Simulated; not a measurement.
**Cs2MoCl6, single run**

Launch command:

```bash
dft run input.yaml --threads 1 --pin off --max-ram 2560MiB --backend cpu --events-out ev --progress --plain --runs-dir out
```

input.yaml:

```yaml
crystal:
  lattice:
    - [0.0, 5.128037, 5.128037]
    - [5.128037, 0.0, 5.128037]
    - [5.128037, 5.128037, 0.0]
  atoms:
    - { symbol: Cs, position: [0.25, 0.25, 0.25] }
    - { symbol: Cs, position: [0.75, 0.75, 0.75] }
    - { symbol: Mo, position: [0.0, 0.0, 0.0] }
    - { symbol: Cl, position: [0.2306, 0.7694, 0.2306] }
    - { symbol: Cl, position: [0.2306, 0.7694, 0.7694] }
    - { symbol: Cl, position: [0.7694, 0.2306, 0.7694] }
    - { symbol: Cl, position: [0.7694, 0.2306, 0.2306] }
    - { symbol: Cl, position: [0.2306, 0.2306, 0.7694] }
    - { symbol: Cl, position: [0.7694, 0.7694, 0.2306] }
  symmetry: { tolerance: 0.0003 }
kpoints:
  mp_grid: { grid: [3, 3, 3], shift: [0, 0, 0] }
magnetization:
  spin_polarized: false
scf:
  occupations: { method: fermi_dirac }
hamiltonian:
  pseudopotentials: { kind: paw }
  xc: pbe
basis:
  ecutwfc: 420
  ecutrho_ratio: 8
output:
  forces: true
  stress: true
  eigenvalues: true
```

Origin of the cell: a database entry, scaled a little.

The smearing width isn't typed, so it takes its default of 0.1 eV.

Output (shortened):

```
SCF iter   1: F=—  HF=-22787.395355 eV  Δρ=4.48e-4  dr2=2.10e-4  defer=1
SCF iter   2: F=—  HF=-22787.397819 eV  Δρ=2.61e-4  dr2=2.65e-4  defer=2
SCF iter   3: F=—  HF=-22787.397783 eV  Δρ=1.26e-4  dr2=9.39e-5  defer=2
SCF iter   4: F=—  HF=-22787.397595 eV  Δρ=7.91e-5  dr2=4.46e-5  defer=2
SCF iter   5: F=—  HF=-22787.397592 eV  Δρ=6.10e-5  dr2=1.85e-5  defer=2
SCF iter   6: F=—  HF=-22787.397589 eV  Δρ=2.34e-5  dr2=4.09e-6  defer=2
SCF iter   7: F=-22787.397588 eV  HF=-22787.397588 eV  Δρ=3.27e-6  dr2=3.32e-8
SCF 1 converged in 7 iterations: F = -22787.397588 eV  dr2 = 3.32e-8
SCF converged after 7 iterations
Free energy (F): -22787.397588 eV
Harris-Foulkes:  -22787.397588 eV  (|F-HF|=9.39e-9)
Internal energy: -22787.065680 eV  (E = F + TS)
E sigma→0 (E₀):  -22787.231634 eV
Entropy (-TS):   -0.331908 eV (-36.879 meV/atom)
Fermi energy:    4.896444 eV
--- Per-component energies (eV) ---
  E_band       = -476.157818
  E_kinetic    = 1693.073094
  E_local      = -4294.874270  (includes V_loc(G=0)·N_el)
  E_nonlocal   = 374.027962
  E_hartree    = 1565.678883
  E_xc         = -1175.074548
  E_vxc        = -1214.185236  (∫ρ·V_xc dr)
  E_paw        = -17289.828256  (= ΣΔE_a)
  E_vpaw       = -165.546596  (= ΣTr[D̂ρ^β])
  E_aug_tail   = 0.000016  (compensation charges beyond the density's cutoff)
  E_ewald      = -3660.068561
  E_smearing   = -0.331908  (= −TS)
  Σ components = -22787.397588   (vs F -22787.397588, Δ=0.00e0)
--- Forces (eV/Å), atoms counted from 1 ---
  atom   1  Cs     0.000000     0.000000     0.000000
  atom   2  Cs     0.000000    -0.000000     0.000000
  atom   3  Mo    -0.000000     0.000000     0.000000
  atom   4  Cl     0.000000     0.317398    -0.000000
  atom   5  Cl    -0.317398     0.000000    -0.000000
  atom   6  Cl    -0.000000    -0.317398    -0.000000
  atom   7  Cl     0.317398    -0.000000    -0.000000
  atom   8  Cl     0.000000    -0.000000     0.317398
  atom   9  Cl     0.000000    -0.000000    -0.317398
  max |Σ_I F_I| component: 5.55e-17 eV/Å
--- Stress (GPa, compression-positive) ---
        1.915253       0.000000      -0.000000
       -0.000000       1.915253       0.000000
       -0.000000       0.000000       1.915253
  P = ⅓ Tr σ = 1.9153 GPa (19.153 kbar)
```

Caveats: no moments, though an odd count or open d shells may carry them; the k mesh is coarse if the cell is a metal.

The run took 3.9 s on 1 thread of Intel(R) Xeon(R) Platinum 8559C (Emerald Rapids), on a shared host, peak memory 0.82 GiB, from the program's own first density.
